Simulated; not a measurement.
**Phonon-limited resistivity of In$_{2}$Pt — the program, plane waves and PAW**

Space group Fm-3m (No. 225), 3 atoms in the cell of the first input below: a = 4.505 Å, b = 4.505 Å, c = 4.505 Å, α = 60.00°, β = 60.00°, γ = 60.00°.

The structure is a measured one, not always of the ambient phase, relaxed without spin–orbit coupling to zero pressure (pressure 0.0 GPa with this functional, without spin–orbit coupling). Functional: PBEsol.

Input:

```yaml
crystal:
  lattice:
    - [0.0, 3.1855353587, 3.1855353587]
    - [3.1855353587, 0.0, 3.1855353587]
    - [3.1855353587, 3.1855353587, 0.0]
  atoms:
    - { symbol: In, position: [0.25, 0.25, 0.25] }
    - { symbol: In, position: [0.75, 0.75, 0.75] }
    - { symbol: Pt, position: [0.0, 0.0, 0.0] }
basis:
  ecutwfc: 420
  ecutrho_ratio: 4
kpoints:
  mp_grid: { grid: [10, 10, 10] }
hamiltonian:
  xc: pbesol
scf:
  occupations: { method: methfessel_paxton, width: 0.2 }
output: {}
phonons:
  supercell: [2, 2, 2]
  qpath:
    path:
      - [[0.0, 0.0, 0.0], [0.5, 0.0, 0.5], [0.625, 0.25, 0.625]]
      - [[0.375, 0.375, 0.75], [0.0, 0.0, 0.0], [0.5, 0.5, 0.5], [0.5, 0.25, 0.75], [0.5, 0.0, 0.5]]
    npoints: 6
  electrical_resistivity: { mesh: [20, 20, 20], temperatures: [50, 100, 200, 300, 500] }
  superconductivity: { mesh: [20, 20, 20], eliashberg_equations: false }
```

```bash
dft run input.yaml --threads 8 --pin off --max-ram 15360MiB --backend cpu --events-out ev --progress --plain --runs-dir out
```

Time: 77 s on 8 threads of Intel(R) Xeon(R) 6975P-C (Granite Rapids), on a shared host, peak memory 5.5 GiB.

λ_tr,xx from the finest mesh down: 0.292, 0.297, 0.282. The next coarser mesh moves the resistivity at 300 K by 7 % along the axis that moves most.

The run gives λ_tr,xx = 0.292 and a Drude plasma energy ħω_p,xx = 7.79 eV.

Question: Estimate the resistivity along x at 300 K from the high-temperature formula.

Answer: ħ/τ = 2π λ_tr k_B T = 0.0474 eV and ρ = 1/(ε0 ω_p² τ) = 5.81 μΩ cm. The Boltzmann solution gives 5.68 μΩ cm, so the estimate is 2 % high, which is less than the mesh moves the solution along x.

```tsv
T (K)	ρ_xx (μΩ cm)	ρ_zz (μΩ cm)	formula, xx	R_H, field along x, y or z (10⁻¹¹ m³/C)
50	0.50	0.50	0.97	20
100	1.61	1.61	1.94	17.3
200	3.69	3.69	3.87	16.3
300	5.68	5.68	5.81	16.1
500	9.60	9.60	9.68	16.1
```

At 300 K the next coarser mesh moves R_H by up to 9 %.

At 50 K the solution is 0.52 times the linear formula, and at 500 K 0.99 times. The formula is meant for temperatures above the phonon energies and for bands that vary little within k_B T.

Caveats: melting below the highest temperature wasn't checked; no spin-orbit coupling, which matters for these elements; not converged in the fine mesh; small supercell, couplings not converged in it.

The resistivity falls well below the linear estimate at 50 K and approaches it steadily on heating, as expected when phonons freeze out. At low temperature few modes are thermally populated, and those that remain are mostly of long wavelength and deflect electrons only through small angles. Once all modes are classically populated, their occupation, and with it the scattering rate, grows in proportion to temperature. The modest resistivity reflects weak transport coupling together with a large Drude weight. The close match at high temperature supports the simple formula, but doesn't test the couplings, which enter both results.

The positive Hall coefficient suggests that hole-like parts of the Fermi surface outweigh electron-like ones, though in a multiband metal it gives no direct carrier count. Its levelling off on heating probably means that the relative scattering rates across the Fermi surface become fixed once all phonons are active. In a real sample, defect scattering would add a residual resistivity and could also change the low-temperature Hall coefficient.
